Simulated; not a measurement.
**SnS2: stress in a strained cell**

Aim: deform SnS2 (equal xx and yy strain of -1 %) and compute stress, forces and field gradients with LAPW, PAW and all-electron datasets made for the crystal.

Program: an electronic-structure code. Level of theory: DFT LDA, scalar-relativistic. These are calculated values, not measurements.

## (1) Starting point

Symmetry: P-3m1, No. 164, trigonal system. Conventional cell: a = 3.598 Å, b = 3.598 Å, c = 5.494 Å, α = 90.00°, β = 90.00°, γ = 120.00°. Sn (site symmetry -3m) has 6 S at 2.53 Å in its first shell of neighbours. Around S (site symmetry 3m) lie 3 Sn at 2.53 Å.

As a file:

```cif
data_structure
_symmetry_space_group_name_H-M 'P-3m1'
_symmetry_Int_Tables_number 164
_cell_length_a 3.5983
_cell_length_b 3.5983
_cell_length_c 5.4940
_cell_angle_alpha 90.000
_cell_angle_beta 90.000
_cell_angle_gamma 120.000
_cell_volume 61.60
loop_
_atom_site_label
_atom_site_type_symbol
_atom_site_symmetry_multiplicity
_atom_site_Wyckoff_symbol
_atom_site_fract_x
_atom_site_fract_y
_atom_site_fract_z
_atom_site_occupancy
Sn1 Sn 1 a 0.00000 0.00000 0.00000 1
S1 S 2 d 0.66667 0.33333 0.26390 1
```

The file gives the conventional cell by its symmetry; the runs use the cell typed in the input.

Atoms are numbered in the order of the input: Sn1, S2, S3.

## (2) The deformed structure

Space group P-3m1 before, P-3m1 after.

## (3) All-electron LAPW

File input.yaml:

```yaml
crystal:
  lattice:
    - [3.5623173385, 0.0, 0.0]
    - [-1.7811586692, 3.0850573114, 0.0]
    - [0.0, 0.0, 5.494]
  atoms:
    - { symbol: Sn, position: [0.0, 0.0, 0.0] }
    - { symbol: S, position: [0.6666666667, 0.3333333333, 0.2639] }
    - { symbol: S, position: [0.3333333333, 0.6666666667, 0.7361] }
kpoints:
  mp_grid: { grid: [8, 8, 5] }
  band_path:
    path:
      - [0.0, 0.0, 0.0]
      - [0.5, 0.0, 0.0]
      - [0.3333333333, 0.3333333333, 0.0]
      - [0.0, 0.0, 0.0]
      - [0.0, 0.0, 0.5]
      - [0.5, 0.0, 0.5]
      - [0.3333333333, 0.3333333333, 0.5]
      - [0.0, 0.0, 0.5]
      - [0.5, 0.0, 0.5]
    npoints: 5
scf:
  occupations: { method: fermi_dirac, width: 0.01 }
hamiltonian:
  xc: lda
  pseudopotentials: { kind: all_electron, lapw: { basis_error: 0.001 } }
output:
  forces: true
  stress: true
  eigenvalues: true
```

Run with:

```console
> dft run input.yaml --threads 1 --pin off --max-ram 4096MiB --backend cpu --events-out ev --progress --plain --runs-dir out
```

Log, cut to the lines that bear on the results:

```text
LAPW: plane waves up to 8.068 Å⁻¹, error target 1.0e-3 eV per atom; small_component_spin mean_spin; S in spheres of 1.096 Å, 14 of its electrons in bands, Dirac shells []; Sn in spheres of 1.421 Å, 22 of its electrons in bands, Dirac shells []
[...]
Pseudopotentials: kind: all_electron
Pseudopotential: Sn, LAPW, valence charge 22, Koelling and Harmon's equation, gaussian nucleus
Pseudopotential: S, LAPW, valence charge 14, Koelling and Harmon's equation, gaussian nucleus
Functional definition: SPW92
[...]
Crystal: 3 atoms, lattice volume = 60.379 Å³
Basis set: ecut = 247.9997092814526 eV, 537 PW (Γ), exchange–correlation at level 2
Bands: 30, of which v1, the nominal top of the filled ones, is band 25 counted from 1 (24 counted from 0)
Symmetry: 12 space group operations
Space group: P-3m1 (ITA 164), of the structure as read, at distance tolerance 3.9e-5 Å
k-points: 40 of 320
[...]
SCF iter   1: F=—  HF=-189607.044206 eV  |F-HF|=—  |Δ(HF+E_count)|=         —  Δρ=3.82e-2  dr2=1.27e0  ethr=2.55e-3  ⟨swp⟩=2.0  Hψ=8236  notcnv=0
[...]
the basis was enlarged: its passes take 767.9 KiB over the memory plan, 1 of 1 planned eigensolver slots
[...]
SCF iter   8: F=-189606.515004 eV  HF=-189606.515004 eV  |F-HF|=5.76e-9  |Δ(HF+E_count)|=   2.85e-7  Δρ=5.79e-6  dr2=2.66e-8  ethr=8.87e-10  ⟨swp⟩=3.0  Hψ=3342  notcnv=0
[...]
NSCF: frozen V_eff on 41 k-points
SCF converged after 8 iterations
Free energy (F): -189606.515004 eV
[...]
E sigma→0 (E₀):  -189606.515004 eV
Fermi energy:    10.744513 eV
[...]
--- Forces (eV/Å), atoms counted from 1 ---
  atom   1  Sn    -0.00000000     0.00000000     0.00000000
  atom   2  S      0.00000000     0.00000000     0.41163327
  atom   3  S      0.00000000    -0.00000000    -0.41163327
[...]
--- Stress (GPa, compression-positive) ---
        5.949411      -0.000000       0.000000
       -0.000000       5.949411       0.000000
        0.000000       0.000000       5.323498
  P = ⅓ Tr σ = 5.7408 GPa (57.408 kbar)
--- Band table (eV; the first three rows and the last of 40) ---
[...]
```

It took 22 s on 1 thread of Arm Neoverse V1, shared host; peak memory 0.36 GiB.

Result: pressure 5.74 GPa; gap 1.13 eV; largest force 0.412 eV/Å.

## (4) PAW on the default files

File input.yaml:

```yaml
crystal:
  lattice:
    - [3.5623173385, 0.0, 0.0]
    - [-1.7811586692, 3.0850573114, 0.0]
    - [0.0, 0.0, 5.494]
  atoms:
    - { symbol: Sn, position: [0.0, 0.0, 0.0] }
    - { symbol: S, position: [0.6666666667, 0.3333333333, 0.2639] }
    - { symbol: S, position: [0.3333333333, 0.6666666667, 0.7361] }
kpoints:
  mp_grid: { grid: [8, 8, 5] }
scf:
  occupations: { method: fermi_dirac, width: 0.01 }
hamiltonian:
  xc: lda
  pseudopotentials: { kind: paw }
output:
  forces: true
  stress: true
  eigenvalues: true
  efg: { contact_densities: true }
  write_density: true
  write_potential: true
  elf: true
  volumetric_format: npy
```

Run with:

```console
> dft run input.yaml --threads 1 --pin off --max-ram 4096MiB --backend cpu --events-out ev --progress --plain --runs-dir out
```

Log:

```text
Sn: output.efg is read without spin–orbit coupling, which moves field gradients at and beside such atoms by some per cent and up to a factor of two; PAW files take it under magnetization.noncollinear and magnetization.spin_orbit
Engine: dft
Pseudopotentials: kind: paw
Pseudopotential: Sn, paw, valence charge 14, recommended cutoff 420 eV (normal)
Pseudopotential: S, paw, valence charge 6, recommended cutoff 420 eV (normal)
[... 1 set-up line as earlier in the session ...]
  exchange = slater_x
  correlation = pw_c
Crystal: 3 atoms, lattice volume = 60.379 Å³
Basis set: ecut = 420 eV, 1153 PW (Γ)
Bands: 17, of which v1, the nominal top of the filled ones, is band 13 counted from 1 (12 counted from 0)
[... 2 set-up lines as earlier in the session ...]
k-points: 40 of 320
Non-local potential: Sn, projectors of the file, l = 0: 2, l = 1: 2, l = 2: 2, l = 3: 2
Non-local potential: S, projectors of the file, l = 0: 2, l = 1: 2, l = 2: 2
PAW form: soft (Blöchl's): semilocal exchange-correlation on the pseudo side does not see the compensation charge
PAW frozen core: Sn, regenerated for the run's functional, and the local potential with it (the file was generated under x = pbe(κ = 0.804, μ = 0.2195149727645171), c = pbe(β = 0.06672455060314922))
PAW frozen core: S, regenerated for the run's functional, and the local potential with it (the file was generated under x = pbe(κ = 0.804, μ = 0.2195149727645171), c = pbe(β = 0.06672455060314922))
PAW one-centre angular grid: Sn, 590 points (default); XC on 64 Gauss nodes
PAW one-centre angular grid: S, 110 points (default); XC on 64 Gauss nodes
Initial density: superposition of atomic densities (neutral atoms: chi_scale 0, normalization atom), corrected by the library's trained network
Initial wavefunctions: pseudopotential atomic-orbital guess
Functional: x = slater, c = lda
SCF iter   1: F=—  HF=-7619.750059 eV  |F-HF|=—  |Δ(HF+E_count)|=         —  Δρ=8.03e-3  dr2=3.79e-2  ethr=1.77e-3  ⟨swp⟩=6.5  Hψ=4117  notcnv=0
preconditioner: auto → Resta (q_TF=auto, 2.371 Å⁻¹)  ε∞=3.2  [insulator: Δε(μ)=1.069 eV  Ē_g=16.250 eV  σ=0.010 eV  W_gap=1.00  n_scr=22 (ndim 8)  ℏωp=24.4 eV  f_vac=0.008  D(μ)=0.00/eV (n_scr^D=0)  ε∞_Penn≈3.2]
SCF iter   2: F=—  HF=-7619.738592 eV  |F-HF|=—  |Δ(HF+E_count)|=   1.15e-2  Δρ=3.67e-3  dr2=5.49e-3  ethr=1.46e-4  ⟨swp⟩=2.5  Hψ=1261  notcnv=0
SCF iter   3: F=—  HF=-7619.736814 eV  |F-HF|=—  |Δ(HF+E_count)|=   1.78e-3  Δρ=6.68e-4  dr2=1.88e-4  ethr=2.11e-5  ⟨swp⟩=2.4  Hψ=1370  notcnv=0
SCF iter   4: F=—  HF=-7619.736778 eV  |F-HF|=—  |Δ(HF+E_count)|=   3.59e-5  Δρ=1.47e-4  dr2=1.15e-5  ethr=7.23e-7  ⟨swp⟩=2.3  Hψ=1225  notcnv=0
SCF iter   5: F=—  HF=-7619.736773 eV  |F-HF|=—  |Δ(HF+E_count)|=   4.78e-6  Δρ=3.54e-5  dr2=8.53e-7  ethr=4.42e-8  ⟨swp⟩=2.5  Hψ=1189  notcnv=0
SCF iter   6: F=-7619.736773 eV  HF=-7619.736774 eV  |F-HF|=4.12e-8  |Δ(HF+E_count)|=   1.44e-7  Δρ=8.74e-6  dr2=7.86e-8  ethr=3.85e-10  ⟨swp⟩=10.2  Hψ=5263  notcnv=0
SCF 1 converged in 6 iterations: F = -7619.736773 eV  dr2 = 7.86e-8
SCF converged after 6 iterations
Free energy (F): -7619.736773 eV
Harris-Foulkes:  -7619.736774 eV  (|F-HF|=4.12e-8)
Internal energy: -7619.736773 eV  (E = F + TS)
E sigma→0 (E₀):  -7619.736773 eV
Fermi energy:    8.846562 eV
--- Per-component energies (eV) ---
  E_band       = -85.749312
  E_kinetic    = 406.722191
  E_local      = -1394.715429  (includes V_loc(G=0)·N_el)
  E_nonlocal   = 33.724354
  E_hartree    = 759.480716
  E_xc         = -571.549863
  E_vxc        = -274.628239  (∫ρ·V_xc dr)
  E_paw        = -5138.784648  (= ΣΔE_a)
  E_vpaw       = -375.817201  (= ΣTr[D̂ρ^β])
  E_aug_tail   = 0.000002  (compensation charges beyond the density's cutoff)
  E_ewald      = -1715.345392
  E_core_change = 0.731293  (= ΣΔE_core)
  E_smearing   = -0.000000  (= −TS)
  E_closure    = 0.000000  (closes the sum)
  Σ components = -7619.736773   (vs F -7619.736773, Δ=0.00e0)
--- Forces (eV/Å), atoms counted from 1 ---
  atom   1  Sn    -0.00000000    -0.00000000     0.00000000
  atom   2  S      0.00000000    -0.00000000     0.41348054
  atom   3  S      0.00000000     0.00000000    -0.41348054
  max |Σ_I F_I| component: 5.55e-17 eV/Å
--- Stress (GPa, compression-positive) ---
        5.953064       0.000000      -0.000000
        0.000000       5.953064      -0.000000
       -0.000000      -0.000000       5.329464
  P = ⅓ Tr σ = 5.7452 GPa (57.452 kbar)
--- PAW observables at the nuclei: V_zz in 10²¹ V/m², potentials from the cell's mean, atoms counted from 1 ---
  atom   1  Sn V_zz =    +0.975163   η = 0.0000   by run symmetry: allowed
            electrostatic potential = -8171.308952 V   contact ρ = 1231384.208249 e/Å³
  atom   2  S  V_zz =    -4.018679   η = 0.0000   by run symmetry: allowed
            electrostatic potential = -1636.207573 V   contact ρ = 19608.485884 e/Å³
  atom   3  S  V_zz =    -4.018679   η = 0.0000   by run symmetry: allowed
            electrostatic potential = -1636.207573 V   contact ρ = 19608.485884 e/Å³
--- Band table (eV; the first three rows and the last of 40) ---
  k-point 0: bands = ["-12.9921", "-12.9921", "-12.9283", "-12.8925", "-12.8925", "-6.5031", "-3.9412", "1.6936", "7.2754", "7.2754", "7.5020", "7.5020", "8.2942", "10.0825", "11.4444", "13.4591", "13.4591"]
  k-point 1: bands = ["-12.9921", "-12.9921", "-12.9281", "-12.8925", "-12.8925", "-6.4088", "-4.1875", "2.1929", "7.1896", "7.1896", "7.2990", "7.6251", "7.6251", "10.7555", "11.5183", "13.2808", "13.2808"]
  k-point 2: bands = ["-12.9921", "-12.9921", "-12.9277", "-12.8926", "-12.8926", "-6.2148", "-4.5976", "3.2836", "5.8217", "7.1125", "7.1125", "7.7654", "7.7654", "11.4183", "11.6339", "13.0186", "13.0186"]
  k-point 39: bands = ["-13.0509", "-12.9979", "-12.9124", "-12.8785", "-12.8555", "-3.7089", "-3.4350", "0.4617", "3.0984", "3.5057", "4.3075", "7.4147", "7.7469", "11.0194", "13.1955", "13.5014", "14.9451"]
```

Run time: 4.9 s. Hardware: 1 thread of Arm Neoverse V1, shared host; peak memory 0.38 GiB.

Read from it: pressure 5.75 GPa; gap on the k mesh 1.12 eV; largest force 0.413 eV/Å; Vzz Sn1 0.98 (η = 0.00), S2 -4.02 (η = 0.00) (10²¹ V/m²).

Density in a lattice plane of the grid's cell (edges 3.56 and 5.49 Å, at 0.000 of the third edge), which holds Sn.

Ten even steps from ' ' (0.02 e/Å³) to '@' (16.78 e/Å³):
```
**++::..                  ..::++
::::..                      ..::
                                
                                
                                
                                
                                
                                
                                
                                
                                
                                
                                
                                
                                
                                
                                
::::..                      ..::
**++::..                  ..::++
@@##==..                  ..==##
```
Columns run along the first of these edges and rows up along the second, over one cell in 16 and 20 even steps from the bottom left corner. Atoms in the plane (fractional): Sn at (0.00, 0.00).

ELF in the same plane.

Values, 12 rows by 8 columns:
```
0.05 0.15 0.26 0.32 0.31 0.32 0.26 0.15
0.26 0.25 0.36 0.59 0.63 0.59 0.36 0.25
0.17 0.21 0.46 0.70 0.75 0.71 0.46 0.21
0.05 0.10 0.37 0.68 0.75 0.67 0.37 0.10
0.01 0.03 0.15 0.35 0.43 0.35 0.15 0.03
0.01 0.01 0.04 0.07 0.08 0.07 0.04 0.01
0.01 0.03 0.15 0.35 0.43 0.35 0.15 0.03
0.05 0.10 0.37 0.67 0.75 0.68 0.37 0.10
0.17 0.21 0.46 0.71 0.75 0.70 0.46 0.21
0.26 0.25 0.36 0.59 0.63 0.59 0.36 0.25
0.05 0.15 0.26 0.32 0.31 0.32 0.26 0.15
0.00 0.04 0.26 0.20 0.13 0.20 0.26 0.04
```
Columns run along the first of these edges and rows up along the second, over one cell in 8 and 12 even steps from the bottom left corner. Atoms in the plane (fractional): Sn at (0.00, 0.00).

Both are smooth fields of the valence electrons: close to the nuclei they are not physical.

Maxima of ELF outside the ion cores: 0.93 beside S, off the lines to its neighbours, 0.9 Å from S; 0.87 on the S–Sn line, 0.8 Å from S.

## (5) All-electron PAW on datasets made for the crystal

Edit input.yaml of step 4 so:

```diff
@@ -15,3 +15,3 @@
   xc: lda
-  pseudopotentials: { kind: paw }
+  pseudopotentials: { kind: all_electron, datasets: crystal }
 output:
@@ -21,5 +21 @@
   efg: { contact_densities: true }
-  write_density: true
-  write_potential: true
-  elf: true
-  volumetric_format: npy
```

Run with:

```console
> dft run input.yaml --threads 1 --pin off --max-ram 4096MiB --backend cpu --events-out ev --progress --plain --runs-dir out
```

Log:

```text
hamiltonian.pseudopotentials.datasets: crystal makes datasets for this crystal and solves the spheres of its atoms anew in each pass: cutoff 260.0 eV, the density's 1040.0 eV; for an error of 0.50 meV an atom under PBE, 1.5 meV for the cell; an energy difference from a run of another recipe may be off by several times the error for the cell, under r2SCAN by more, where some 0.1 meV an atom stays at smaller errors; S in spheres of 1.143 Å, 6 of its electrons in bands; Sn in spheres of 1.371 Å, 14 of its electrons in bands, 8 on its site; only band paths and densities of states list, in semicore columns, the levels of the semicore shells that are solved separately: 4s of Sn, 4p of Sn
Sn: output.efg is read without spin–orbit coupling, which moves field gradients at and beside such atoms by some per cent and up to a factor of two; PAW files take it under magnetization.noncollinear and magnetization.spin_orbit
[... 2 set-up lines as earlier in the session ...]
Pseudopotential: Sn, paw, valence charge 22, recommended cutoff 260 eV (normal), Koelling and Harmon's equation, gaussian nucleus
Pseudopotential: S, paw, valence charge 6, recommended cutoff 260 eV (normal), Koelling and Harmon's equation, gaussian nucleus
[... 3 set-up lines as earlier in the session ...]
Crystal: 3 atoms, lattice volume = 60.379 Å³
Basis set: ecut = 260 eV, 591 PW (Γ)
Bands: 17, of which v1, the nominal top of the filled ones, is band 13 counted from 1 (12 counted from 0)
[... 2 set-up lines as earlier in the session ...]
k-points: 40 of 320
Non-local potential: Sn, projectors of the file, l = 0: 1, l = 1: 1, l = 2: 2
Non-local potential: S, projectors of the file, l = 0: 1, l = 1: 1, l = 2: 2
[... 1 set-up line as earlier in the session ...]
PAW one-centre angular grid: Sn, 590 points (default); XC on its mesh's 1863 points in the sphere
PAW one-centre angular grid: S, 110 points (default); XC on its mesh's 1927 points in the sphere
Initial density: superposition of atomic densities (neutral atoms: chi_scale 0, normalization atom)
[... 2 set-up lines as earlier in the session ...]
iter 1 solved again at ethr=5.14e-3 eV; its pass at ethr=1.00e-1 eV (dr2=1.34e0 eV) is discarded
SCF iter   1: F=—  HF=-189606.963706 eV  |F-HF|=—  |Δ(HF+E_count)|=         —  Δρ=4.00e-2  dr2=1.39e0  ethr=5.14e-3  ⟨swp⟩=3.2  Hψ=3621  notcnv=0
preconditioner: auto → Resta (q_TF=auto, 2.371 Å⁻¹)  ε∞=3.3  [insulator: Δε(μ)=1.587 eV  Ē_g=15.900 eV  σ=0.010 eV  W_gap=1.00  n_scr=22 (ndim 8)  ℏωp=24.4 eV  f_vac=0.000  D(μ)=0.00/eV (n_scr^D=0)  ε∞_Penn≈3.3]
SCF iter   2: F=—  HF=-189606.580623 eV  |F-HF|=—  |Δ(HF+E_count)|=   3.83e-1  Δρ=1.76e-2  dr2=1.99e-1  ethr=5.14e-3  ⟨swp⟩=3.0  Hψ=1455  notcnv=0  defer=2
iter 3 solved again at ethr=4.47e-5 eV; its pass at ethr=7.67e-4 eV (dr2=1.16e-2 eV) is discarded
SCF iter   3: F=—  HF=-189606.517404 eV  |F-HF|=—  |Δ(HF+E_count)|=   6.32e-2  Δρ=4.88e-3  dr2=1.15e-2  ethr=4.47e-5  ⟨swp⟩=3.0  Hψ=3445  notcnv=0  defer=9
SCF iter   4: F=—  HF=-189606.514763 eV  |F-HF|=—  |Δ(HF+E_count)|=   2.64e-3  Δρ=1.23e-3  dr2=6.99e-4  ethr=4.44e-5  ⟨swp⟩=3.3  Hψ=1725  notcnv=0  defer=5
SCF iter   5: F=—  HF=-189606.515987 eV  |F-HF|=—  |Δ(HF+E_count)|=   1.22e-3  Δρ=3.46e-4  dr2=7.20e-5  ethr=2.69e-6  ⟨swp⟩=3.4  Hψ=1766  notcnv=0  defer=8
SCF iter   6: F=—  HF=-189606.515983 eV  |F-HF|=—  |Δ(HF+E_count)|=   4.15e-6  Δρ=1.15e-4  dr2=6.72e-6  ethr=2.77e-7  ⟨swp⟩=3.0  Hψ=1430  notcnv=0  defer=2
SCF iter   7: F=—  HF=-189606.515987 eV  |F-HF|=—  |Δ(HF+E_count)|=   4.03e-6  Δρ=2.17e-5  dr2=2.97e-7  ethr=2.58e-8  ⟨swp⟩=3.0  Hψ=1397  notcnv=0  defer=1
SCF iter   8: F=-189606.515986 eV  HF=-189606.515986 eV  |F-HF|=7.86e-10  |Δ(HF+E_count)|=   2.60e-7  Δρ=7.88e-6  dr2=4.97e-8  ethr=1.14e-9  ⟨swp⟩=3.0  Hψ=1583  notcnv=0  defer=1
SCF 1 converged in 8 iterations: F = -189606.515982 eV  dr2 = 4.97e-8
  Residual-converged pass: ⟨swp⟩=3.8  Hψ=1532  notcnv=0  max |occ|·‖R‖ = 6.4e-6 eV (tolerance 6.5e-6 eV)  dr2=5.00e-8  dr2_onsite=1.53e-8  max |Δocc| = 0.0e0
SCF converged after 8 iterations
Free energy (F): -189606.515982 eV
Harris-Foulkes:  -189606.515982 eV  (|F-HF|=7.86e-10)
Internal energy: -189606.515982 eV  (E = F + TS)
E sigma→0 (E₀):  -189606.515982 eV
Past the cutoff: the bands carry plane waves up to 1.75 times it, of which those up to 1.5 times it add -0.000186 eV an atom, each by itself; the spheres take 0.000270 eV an atom off the energy for waves past 1.75 times it
By the cutoff:   a pressure is off by up to 0.007 GPa (1.2 times the spheres' own share and the shells' term, over an atom's volume, and 0.004 GPa: a bound that held against runs at twice the plane waves)
Past the cutoffs: a stress includes 0.0011 GPa for waves and charges beyond them, in addition to the slope of what the spheres take
In the spheres:  the bands' charges fall short by 1.7e-7 e at most (sound up to 1e-3), those of shells solved beside the bands by 1.9e-8 e (sound up to 5e-4)
Fermi energy:    10.744500 eV
--- Per-component energies (eV) ---
  The terms above E_closure are by the made datasets' own strengths, without shells solved beside the bands.
--- Forces (eV/Å), atoms counted from 1 ---
  atom   1  Sn     0.00000000    -0.00000000     0.00000000
  atom   2  S      0.00000000    -0.00000000     0.41179592
  atom   3  S     -0.00000000     0.00000000    -0.41179592
  max |Σ_I F_I| component: 3.94e-31 eV/Å
--- Stress (GPa, compression-positive) ---
        5.946622       0.000000       0.000000
        0.000000       5.946622      -0.000000
       -0.000000      -0.000000       5.321587
  P = ⅓ Tr σ = 5.7383 GPa (57.383 kbar)
  It holds what live shells' own plane waves past their cutoff add
--- PAW observables at the nuclei: V_zz in 10²¹ V/m², potentials from the cell's mean, atoms counted from 1 ---
  atom   1  Sn V_zz =    +0.966267   η = 0.0000   by run symmetry: allowed
            electrostatic potential = -8167.142339 V   contact ρ = 1231266.725970 e/Å³
  atom   2  S  V_zz =    -4.020822   η = 0.0000   by run symmetry: allowed
            electrostatic potential = -1632.912253 V   contact ρ = 19626.256513 e/Å³
  atom   3  S  V_zz =    -4.020822   η = 0.0000   by run symmetry: allowed
            electrostatic potential = -1632.912253 V   contact ρ = 19626.256513 e/Å³
--- Band table (eV; the first three rows and the last of 40) ---
  k-point 0: bands = ["-11.0903", "-11.0903", "-11.0263", "-10.9901", "-10.9901", "-4.6012", "-2.0398", "3.5905", "9.1745", "9.1745", "9.4021", "9.4021", "10.1894", "11.9878", "13.3449"]
  k-point 1: bands = ["-11.0903", "-11.0903", "-11.0260", "-10.9901", "-10.9901", "-4.5068", "-2.2864", "4.0898", "9.0889", "9.0889", "9.1964", "9.5253", "9.5253", "12.6593", "13.4188"]
  k-point 2: bands = ["-11.0903", "-11.0903", "-11.0256", "-10.9902", "-10.9902", "-4.3125", "-2.6970", "5.1801", "7.7204", "9.0117", "9.0117", "9.6657", "9.6657", "13.3224", "13.5342"]
  k-point 39: bands = ["-11.1501", "-11.0973", "-11.0090", "-10.9748", "-10.9533", "-1.8070", "-1.5333", "2.3629", "4.9977", "5.4053", "6.2068", "9.3131", "9.6452", "12.9193", "15.0953"]
```

It took 10 s on 1 thread of Arm Neoverse V1, shared host; peak memory 0.57 GiB.

Read from it: pressure 5.74 GPa; gap on the k mesh 1.13 eV; largest force 0.412 eV/Å; Vzz Sn1 0.97 (η = 0.00), S2 -4.02 (η = 0.00) (10²¹ V/m²).

## (6) Stress and forces compared

Stress (GPa, compression positive):

```csv
method,xx,yy,zz,yz,xz,xy
LAPW,5.95,5.95,5.32,0.00,0.00,0.00
PAW,5.95,5.95,5.33,0.00,0.00,0.00
crystal datasets,5.95,5.95,5.32,0.00,0.00,0.00
```

Forces (eV/Å):

```csv
atom,LAPW x,LAPW y,LAPW z,PAW x,PAW y,PAW z,crystal datasets x,crystal datasets y,crystal datasets z
Sn1,0.000,0.000,0.000,0.000,0.000,0.000,0.000,0.000,0.000
S2,0.000,0.000,0.412,0.000,0.000,0.413,0.000,0.000,0.412
S3,0.000,0.000,-0.412,0.000,0.000,-0.413,0.000,0.000,-0.412
```

| method | pressure (GPa) | gap on the k mesh (eV) | largest force (eV/Å) | Vzz Sn1 (10²¹ V/m²) | Vzz S2 (10²¹ V/m²) | SCF cycles, by the record's count |
| --- | --- | --- | --- | --- | --- | --- |
| LAPW | 5.74 | 1.13 | 0.412 | – | – | 8 |
| PAW | 5.75 | 1.12 | 0.413 | 0.98 | -4.02 | 6 |
| crystal datasets | 5.74 | 1.13 | 0.412 | 0.97 | -4.02 | 8 |

## (7) Summary of results

```
                                 quantity                                           value
                                 pressure  LAPW 5.74, PAW 5.75, crystal datasets 5.74 GPa
largest shear or deviatoric stress (LAPW)                                        0.42 GPa
```

**Reading.** The largest part of the stress beyond the pressure is 0.42 GPa in size, in the zz component; the atoms are carried along and not relaxed. No run of the undeformed cell stands beside it, so pressure and stress hold what the given cell had before the change, as far as its symmetry allows. PAW: stress within 0.01 GPa of LAPW, forces within 2 meV/Å. Crystal datasets: stress within 0.01 GPa of LAPW, forces within 1 meV/Å.
